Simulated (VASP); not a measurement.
# GaP (P6_3mc) in VASP: notebook

Aim: see how the results for GaP move with the level of theory and the settings. Levels: TPSS, AM05. Tasks: band structure.

All numbers are computed with VASP 6.6.1; they aren't measurements. Logs are shortened: lines on timing, memory, paths and dates and some standing lists are left out, and cuts for length are marked.

## 1. The structure

The structure is hexagonal, space group P6_3mc (No. 186). The conventional cell has a = 3.842 Å, b = 3.842 Å, c = 6.333 Å, α = 90.00°, β = 90.00°, γ = 120.00°. Around Ga (site symmetry 3m) lie 4 P at 2.36 to 2.37 Å. P (site symmetry 3m) has 4 Ga at 2.36 to 2.37 Å as nearest neighbours.

Measurements of this composition are mostly on another form, of space group No. 216.

## 2. Band structure, TPSS

File INCAR:

```
  PREC = Accurate
  ENCUT = 520
  EDIFF = 1E-6
  ISMEAR = -1
  SIGMA = 0.05
  LREAL = False
  LASPH = True
  NELM = 60
  ALGO = Normal
  ISIF = 2
  LWAVE = False
  LCHARG = False
  METAGGA = TPSS
  LMIXTAU = True
```

File KPOINTS:

```
Automatic mesh
0
Gamma
  8 8 4
```

File POSCAR:

```
GaP
1.0
    3.8417188846      0.0000000000      0.0000000000
   -1.9208594423      3.3270261483      0.0000000000
    0.0000000000      0.0000000000      6.3329327300
Ga P
2 2
Direct
    0.3333333333      0.6666666667      0.0000544900
    0.6666666667      0.3333333333      0.5000544900
    0.3333333333      0.6666666667      0.3739455100
    0.6666666667      0.3333333333      0.8739455100
```

File KPOINTS_OPT:

```
path GMKGALHA,LM,KH
15
line-mode
reciprocal
 0.0000000000  0.0000000000  0.0000000000  G
 0.5000000000  0.0000000000  0.0000000000  M

 0.5000000000  0.0000000000  0.0000000000  M
 0.3333333333  0.3333333333  0.0000000000  K

 0.3333333333  0.3333333333  0.0000000000  K
 0.0000000000  0.0000000000  0.0000000000  G

 0.0000000000  0.0000000000  0.0000000000  G
 0.0000000000  0.0000000000  0.5000000000  A

 0.0000000000  0.0000000000  0.5000000000  A
 0.5000000000  0.0000000000  0.5000000000  L

 0.5000000000  0.0000000000  0.5000000000  L
 0.3333333333  0.3333333333  0.5000000000  H

 0.3333333333  0.3333333333  0.5000000000  H
 0.0000000000  0.0000000000  0.5000000000  A

 0.5000000000  0.0000000000  0.5000000000  L
 0.5000000000  0.0000000000  0.0000000000  M

 0.3333333333  0.3333333333  0.0000000000  K
 0.3333333333  0.3333333333  0.5000000000  H
```

Potentials or basis: VASP PAW PBE potentials, release 64 (Ga_d, P).

The run is started by

```console
$ cat potpaw_PBE.64/Ga_d/POTCAR potpaw_PBE.64/P/POTCAR > POTCAR
$ mpirun -np 1 vasp_std > vasp.out
```

OUTCAR:

```text
PREC = Accurate
   ENCUT = 520
   EDIFF = 1E-6
   ISMEAR = -1
   LREAL = False
   LASPH = True
   NELM = 60
   ISIF = 2
   METAGGA = TPSS

 ion  position               nearest neighbor table
   1  0.333  0.667  0.000-   4 2.36   4 2.36   4 2.36   3 2.37
   2  0.667  0.333  0.500-   3 2.36   3 2.36   3 2.36   4 2.37
   3  0.333  0.667  0.374-   2 2.36   2 2.36   2 2.36   1 2.37
   4  0.667  0.333  0.874-   1 2.36   1 2.36   1 2.36   2 2.37

  LATTYP: Found a hexagonal cell.
 ALAT       =     3.8417188846
 C/A-ratio  =     1.6484633364

  Lattice vectors:

 A1 = (   3.8417188846,   0.0000000000,   0.0000000000)
 A2 = (  -1.9208594423,   3.3270261483,   0.0000000000)
 A3 = (   0.0000000000,   0.0000000000,   6.3329327300)

Analysis of symmetry for initial positions (statically):
=====================================================================
 Subroutine PRICEL returns:
 Original cell was already a primitive cell.

 Routine SETGRP: Setting up the symmetry group for a
 hexagonal supercell.

 Subroutine GETGRP returns: Found 12 space group operations
 (whereof  6 operations were pure point group operations)
 out of a pool of 24 trial point group operations.

The static configuration has the point symmetry C_3v.
 The point group associated with its full space group is C_6v.

Analysis of symmetry for dynamics (positions and initial velocities):
=====================================================================
 Subroutine PRICEL returns:
 Original cell was already a primitive cell.

 Routine SETGRP: Setting up the symmetry group for a
 hexagonal supercell.

 Subroutine GETGRP returns: Found 12 space group operations
 (whereof  6 operations were pure point group operations)
 out of a pool of 24 trial point group operations.

The dynamic configuration has the point symmetry C_3v.
 The point group associated with its full space group is C_6v.

 Subroutine INISYM returns: Found 12 space group operations
 (whereof  6 operations are pure point group operations),
 and found     1 'primitive' translations

----------------------------------------------------------------------------------------

                                     Primitive cell

  volume of cell :      80.9444

  direct lattice vectors                    reciprocal lattice vectors
     3.841718885  0.000000000  0.000000000     0.260300150  0.150284361  0.000000000
    -1.920859442  3.327026148  0.000000000     0.000000000  0.300568723  0.000000000
     0.000000000  0.000000000  6.332932730     0.000000000  0.000000000  0.157904725

  length of vectors
     3.841718885  3.841718885  6.332932730     0.300568723  0.300568723  0.157904725

  position of ions in fractional coordinates (direct lattice)
     0.333333333  0.666666667  0.000054490
     0.666666667  0.333333333  0.500054490
     0.333333333  0.666666667  0.373945510
     0.666666667  0.333333333  0.873945510

  ion indices of the primitive-cell ions
   primitive index   ion index
                 1           1
                 2           2
                 3           3
                 4           4

----------------------------------------------------------------------------------------

 KPOINTS: Automatic mesh

Automatic generation of k-mesh.
 Grid dimensions read from file:
 generate k-points for:    8    8    4

 Generating k-lattice:

  Cartesian coordinates                     Fractional coordinates (reciprocal lattice)
     0.032537519  0.018785545  0.000000000     0.125000000 -0.000000000  0.000000000
     0.000000000  0.037571090  0.000000000     0.000000000  0.125000000  0.000000000
     0.000000000  0.000000000  0.039476181     0.000000000  0.000000000  0.250000000

  Length of vectors
     0.037571090  0.037571090  0.039476181

  Shift w.r.t. Gamma in fractional coordinates (k-lattice)
     0.000000000  0.000000000  0.000000000

 Subroutine IBZKPT returns following result:
 ===========================================

 Found     30 irreducible k-points:

 Following reciprocal coordinates:
            Coordinates               Weight
  0.000000  0.000000  0.000000      1.000000
  0.125000  0.000000  0.000000      6.000000
  0.250000  0.000000  0.000000      6.000000
  0.375000  0.000000  0.000000      6.000000
  0.500000  0.000000  0.000000      3.000000
  0.125000  0.125000  0.000000      6.000000
[... 22 lines left out ...]
  0.250000  0.250000  0.500000      6.000000
  0.375000  0.250000  0.500000      6.000000
   k-points           NKPTS =     30   k-points in BZ     NKDIM =     30   number of bands    NBANDS=     22
   number of dos      NEDOS =    301   number of ions     NIONS =      4
   total plane-waves  NPLWV =  43200
   dimension x,y,z NGX =    30 NGY =   30 NGZ =   48
   dimension x,y,z NGXF=    60 NGYF=   60 NGZF=   96
   ions per type =               2   2
   NGX,Y,Z   is equivalent  to a cutoff of  12.98, 12.98, 12.60 a.u.
   NGXF,Y,Z  is equivalent  to a cutoff of  25.96, 25.96, 25.20 a.u.
 SYSTEM =  unknown system
   PREC   = accura    normal or accurate (medium, high low for compatibility)
   ISTART =      0    job   : 0-new  1-cont  2-samecut
   ICHARG =      2    charge: 1-file 2-atom 10-const
   ISPIN  =      1    spin polarized calculation?
   LNONCOLLINEAR =      F non collinear calculations
   LSORBIT =      F    spin-orbit coupling
   LASPH  =      T    aspherical Exc in radial PAW
   ENCUT  =  520.0 eV  38.22 Ry    6.18 a.u.   7.14  7.14 11.78*2*pi/ulx,y,z
   NELM   =     60;   NELMIN=  2; NELMDL= -5     # of ELM steps
   EDIFF  = 0.1E-05   stopping-criterion for ELM
   LREAL  =      F    real-space projection
   EDIFFG = 0.1E-04   stopping-criterion for IOM
   NSW    =      0    number of steps for IOM
   IBRION =     -1    ionic relax: 0-MD 1-quasi-New 2-CG
   NFREE  =      0    steps in history (QN), initial steepest desc. (CG)
   ISIF   =      2    stress and relaxation
   ISYM   =      2    0-nonsym 1-usesym 2-fastsym
   POTIM  = 0.5000    time-step for ionic-motion
   TEBEG  =    0.0;   TEEND  =   0.0 temperature during run
   PSTRESS=    0.0 pullay stress
   NELECT =      36.0000    total number of electrons
   NUPDOWN=      -1.0000    fix difference up-down
   EMIN   =  10.00;   EMAX   =-10.00  energy-range for DOS
   EFERMI =   0.00;   METHOD = LEGACY
   ISMEAR =    -1;   SIGMA  =   0.05  broadening in eV -4-tet -1-fermi 0-gaus
   EFERMI_NEDOS =   21; number of points for ismear=-14 and -15
   IALGO  =     38    algorithm
   IMIX   =      4    mixing-type and parameters
     AMIX     =   0.40;   BMIX     =  1.00
     AMIX_MAG =   1.60;   BMIX_MAG =  1.00
  volume/ion in A,a.u.               =      20.24       136.56
  Fermi-wavevector in a.u.,A,eV,Ry     =   1.249626  2.361451 21.246389  1.561566
  Thomas-Fermi vector in A             =   2.383658
   LORBIT       =      0    0 simple, 1 ext, 2 COOP (PROOUT), +10 PAW based schemes
   METAGGA = TPSS    functional components
   LHFCALC =     F    Hartree Fock is set to
   AEXX    =    0.0000 exact exchange contribution
   IVDW    =     0    specifies the selected vdW correction
   LEPSILON=     F    determine dielectric tensor
   LRPA    =     F    only Hartree local field effects (RPA)
 non-spin polarized calculation
  energy-cutoff  :      520.00
  volume of cell :       80.94
 maximum number of plane-waves:      2200
 NGX is ok and might be reduce to    30
   NGX = 15   NGY = 15   NGZ = 23

 number of electron      35.9999989 magnetization

 Free energy of the ion-electron system (eV)
  ---------------------------------------------------
  ext. energy  EPLUGINS =         0.00000000
  ---------------------------------------------------
  free energy    TOTEN  =       -43.44646824 eV

  energy without entropy =      -43.44646823  energy(sigma->0) =      -43.44646824

 E-fermi :   5.4517     XC(G=0): -10.1767

 val. band max:        4.7084040855   @ k =   0.0000   0.0000   0.0000
 cond. band min:       6.1880742337   @ k =   0.0000   0.0000   0.0000
 fundamental gap:      1.4796701482
 Fermi energy:         5.4516662706

 k-point     1 :       0.0000    0.0000    0.0000
  band No.  band energies     occupation
      1     -10.0855      2.00000
      2      -9.9940      2.00000
      3      -9.9896      2.00000
      4      -9.9896      2.00000
      5      -9.9744      2.00000
      6      -9.9744      2.00000
[... 14 lines left out ...]
     21       8.4935      0.00000
     22       8.4935      0.00000

 k-point     2 :       0.1250    0.0000    0.0000
  band No.  band energies     occupation
      1     -10.0902      2.00000
      2     -10.0066      2.00000
      3      -9.9888      2.00000
      4      -9.9846      2.00000
      5      -9.9684      2.00000
      6      -9.9680      2.00000
[... 14 lines left out ...]
     21       8.4741      0.00000
     22       8.8765      0.00000

 k-point     3 :       0.2500    0.0000    0.0000
  band No.  band energies     occupation
      1     -10.1022      2.00000
      2     -10.0426      2.00000
      3      -9.9788      2.00000
      4      -9.9745      2.00000
      5      -9.9532      2.00000
      6      -9.9529      2.00000
[... 14 lines left out ...]
     21       9.1377      0.00000
     22       9.4477      0.00000
[... 626 lines left out ...]
 k-point    29 :       0.2500    0.2500    0.5000
  band No.  band energies     occupation
      1     -10.0940      2.00000
      2     -10.0940      2.00000
      3      -9.9566      2.00000
      4      -9.9566      2.00000
      5      -9.9505      2.00000
      6      -9.9505      2.00000
[... 14 lines left out ...]
     21       9.7623      0.00000
     22       9.7623      0.00000

 k-point    30 :       0.3750    0.2500    0.5000
  band No.  band energies     occupation
      1     -10.0974      2.00000
      2     -10.0974      2.00000
      3      -9.9533      2.00000
      4      -9.9533      2.00000
      5      -9.9500      2.00000
      6      -9.9500      2.00000
[... 14 lines left out ...]
     21       9.6670      0.00000
     22       9.6670      0.00000

------------------------ aborting loop because EDIFF is reached ----------------------------------------

  FORCE on cell =-STRESS in cart. coord.  units (eV):
  Direction    XX          YY          ZZ          XY          YZ          ZX
  --------------------------------------------------------------------------------------
  -------------------------------------------------------------------------------------
  Total        0.7333363      0.7333363      0.6645066      0.0000000      0.0000000      0.0000000
  in kB       14.5153359     14.5153359     13.1529503      0.0000000      0.0000000      0.0000000
  external PRESSURE =      14.0612074 kB  Pullay stress =       0.0000000 kB

 VOLUME and BASIS-vectors are now :
 -----------------------------------------------------------------------------
  energy-cutoff  :      520.00
  volume of cell :       80.94
      direct lattice vectors                 reciprocal lattice vectors
     3.841718885  0.000000000  0.000000000     0.260300150  0.150284361  0.000000000
    -1.920859442  3.327026148  0.000000000     0.000000000  0.300568723  0.000000000
     0.000000000  0.000000000  6.332932730     0.000000000  0.000000000  0.157904725

 POSITION                                       TOTAL-FORCE (eV/Angst)
 -----------------------------------------------------------------------------------
     -0.00000      2.21802      0.00035        -0.000000      0.000000     -0.002504
      1.92086      1.10901      3.16681         0.000000     -0.000000     -0.002504
     -0.00000      2.21802      2.36817        -0.000000      0.000000      0.002504
      1.92086      1.10901      5.53464         0.000000     -0.000000      0.002504
 -----------------------------------------------------------------------------------
    total drift:                                0.000000      0.000001      0.001661

  FREE ENERGIE OF THE ION-ELECTRON SYSTEM (eV)
  ---------------------------------------------------
  free  energy   TOTEN  =       -43.4464682432 eV

  energy  without entropy=      -43.4464682334  energy(sigma->0) =      -43.44646824
```

Wall time 7 min (1 thread of AMD EPYC 9R45 (Zen 5), shared host); peak memory 0.2 GiB.

What came out:

```yaml
Free_energy: -43.4465 eV
Pressure: 1.4 GPa
Band_gap_on_the_k_mesh: 1.48 eV, direct
Band_gap_along_the_path: 1.48 eV, direct
```

Forces in eV/Å, atoms in the order of the input:
```
Ga   0.000  0.000 -0.003
Ga   0.000  0.000 -0.003
P    0.000  0.000  0.003
P    0.000  0.000  0.003
```

Stress tensor (GPa, compression positive):
```
1.45 0.00 0.00
0.00 1.45 0.00
0.00 0.00 1.32
```

Levels at the corners of the path, in eV from the valence-band top:
```
point  band 14  band 15  band 16  band 17  band 18  band 19  band 20  band 21  band 22
    Γ    -1.25    -1.25    -0.18     0.00     0.00     1.48     2.04     3.79     3.79
    M    -5.72    -4.26    -2.78    -2.50    -1.22     1.59     3.01     3.86     4.76
    M    -5.72    -4.26    -2.78    -2.50    -1.22     1.59     3.01     3.86     4.76
    K    -6.16    -4.75    -3.17    -3.17    -2.91     2.25     5.14     5.14     6.92
    K    -6.16    -4.75    -3.17    -3.17    -2.91     2.25     5.14     5.14     6.93
    Γ    -1.25    -1.25    -0.18     0.00     0.00     1.48     2.04     3.79     3.79
    Γ    -1.25    -1.25    -0.18     0.00     0.00     1.48     2.04     3.79     3.79
    A    -4.05    -0.71    -0.71    -0.71    -0.71     2.28     2.28     4.56     4.56
    A    -4.05    -0.71    -0.71    -0.71    -0.71     2.28     2.28     4.56     4.56
    L    -6.77    -2.20    -2.20    -2.13    -2.13     1.77     1.77     3.12     3.12
    L    -6.77    -2.20    -2.20    -2.13    -2.13     1.77     1.77     3.12     3.12
    H    -6.74    -4.02    -4.02    -1.76    -1.76     2.58     2.58     4.89     4.89
    H    -6.74    -4.02    -4.02    -1.76    -1.76     2.58     2.58     4.89     4.89
    A    -4.05    -0.71    -0.71    -0.71    -0.71     2.28     2.28     4.56     4.56
    L    -6.77    -2.20    -2.20    -2.13    -2.13     1.77     1.77     3.12     3.12
    M    -5.72    -4.26    -2.78    -2.50    -1.22     1.59     3.01     3.86     4.76
    K    -6.16    -4.75    -3.17    -3.17    -2.91     2.25     5.14     5.14     6.95
    H    -6.74    -4.02    -4.02    -1.76    -1.76     2.58     2.58     4.89     4.89
```

Caveat: the PAW data sets were made with another functional, which shifts forces and pressure a little. TPSS opens gaps a little over a GGA but as a rule still falls short of measured ones.

## 3. Band structure, AM05

File INCAR:

```
SYSTEM = GaP
PREC = Accurate
ENCUT = 520
EDIFF = 1E-6
ISMEAR = -1
SIGMA = 0.05
LREAL = .False.
LASPH = .True.
NELM = 80
ALGO = Fast
ISIF = 2
LWAVE = .False.
LCHARG = .False.
GGA = AM
NBANDS = 26
```

File KPOINTS:

```
Automatic mesh
0
Gamma
  8 8 4
  0 0 0
```

POSCAR is that of step 2.

KPOINTS_OPT is that of step 2.

Potentials or basis: VASP PAW PBE potentials, release 64 (Ga_d, P).

The run is started by

```console
$ cat potpaw_PBE.64/Ga_d/POTCAR potpaw_PBE.64/P/POTCAR > POTCAR
$ mpirun -np 1 vasp_std > vasp.out
```

Run time: 3.7 min. Hardware: 1 thread of Intel Xeon Platinum 8488C (Sapphire Rapids), shared host; peak memory 0.25 GiB.

Results (log left out):

- Free energy: -18.8775 eV
- Pressure: -0.4 GPa
- Largest force: 0.007 eV/Å
- Band gap on the k mesh: 1.33 eV, direct
- Band gap along the path: 1.33 eV, direct

Forces in eV/Å, atoms in the order of the input:
```
Ga   0.000  0.000 -0.007
Ga   0.000  0.000 -0.007
P    0.000  0.000  0.007
P    0.000  0.000  0.007
```

Stress tensor (GPa, compression positive):
```
-0.40  0.00  0.00
 0.00 -0.40  0.00
 0.00  0.00 -0.51
```

Levels at the corners of the path, in eV from the valence-band top:
```csv
point,band 14,band 15,band 16,band 17,band 18,band 19,band 20,band 21,band 22,band 23
Γ,-1.25,-1.25,-0.18,0.00,0.00,1.33,1.85,3.60,3.60,3.98
M,-5.70,-4.23,-2.77,-2.50,-1.22,1.48,2.84,3.78,4.59,5.82
M,-5.70,-4.23,-2.77,-2.50,-1.22,1.48,2.84,3.78,4.59,5.82
K,-6.15,-4.72,-3.15,-3.15,-2.90,2.18,4.96,4.96,6.83,6.87
K,-6.15,-4.72,-3.15,-3.15,-2.90,2.18,4.96,4.96,6.83,6.87
Γ,-1.25,-1.25,-0.18,0.00,0.00,1.33,1.85,3.60,3.60,3.98
Γ,-1.25,-1.25,-0.18,0.00,0.00,1.33,1.85,3.60,3.60,3.98
A,-4.04,-0.71,-0.71,-0.71,-0.71,2.11,2.11,4.37,4.37,4.37
A,-4.04,-0.71,-0.71,-0.71,-0.71,2.11,2.11,4.37,4.37,4.37
L,-6.75,-2.20,-2.20,-2.12,-2.12,1.66,1.66,2.98,2.98,6.91
L,-6.75,-2.20,-2.20,-2.12,-2.12,1.66,1.66,2.98,2.98,6.91
H,-6.73,-3.99,-3.99,-1.76,-1.76,2.43,2.43,4.79,4.79,6.32
H,-6.73,-3.99,-3.99,-1.76,-1.76,2.43,2.43,4.79,4.79,6.32
A,-4.04,-0.71,-0.71,-0.71,-0.71,2.11,2.11,4.37,4.37,4.37
L,-6.75,-2.20,-2.20,-2.12,-2.12,1.66,1.66,2.98,2.98,6.91
M,-5.70,-4.23,-2.77,-2.50,-1.22,1.48,2.84,3.78,4.59,5.82
K,-6.15,-4.72,-3.15,-3.15,-2.90,2.18,4.96,4.96,6.83,6.87
H,-6.73,-3.99,-3.99,-1.76,-1.76,2.43,2.43,4.79,4.79,6.32
```

Caveat: the PAW data sets were made with another functional, which shifts forces and pressure a little. A hybrid or GW would open this gap; AM05 tends to underestimate it.

## 4. The reference run

An earlier run on the cell as given: functional PBEsol; potentials or basis VASP PAW PBE potentials, release 64 (Ga_d, P); cutoff 520 eV; k mesh 8 × 8 × 4; occupations fermi-dirac, width 0.05 eV; no spin polarisation.

- Pressure: -0.7 GPa
- Band gap on the k mesh: 1.28 eV, direct

## 5. Overview

| task | level | ladder | gap on the mesh (eV) | pressure (GPa) |
| --- | --- | --- | --- | --- |
| band structure | TPSS | - | 1.48 | 1.4 |
| band structure | AM05 | - | 1.33 | -0.4 |
| single point | PBEsol | free | 1.28 | -0.7 |

Alike in all rows: potentials or basis VASP PAW PBE potentials, release 64 (Ga_d, P); no spin polarisation; cell as given; k mesh 8 × 8 × 4; cutoff (eV) 520; smearing fermi-dirac 0.05 eV.

On the cell as given the gap runs from 1.28 eV (PBEsol) to 1.48 eV (TPSS). The pressure there spans -0.7 GPa (PBEsol) to 1.4 GPa (TPSS); a positive pressure means that this level wants a larger cell, a negative one a smaller.

Caveats: the PAW data sets were made with another functional, which shifts forces and pressure a little.

Total energies depend on the potentials used, so only differences within one code and one set of settings carry meaning.
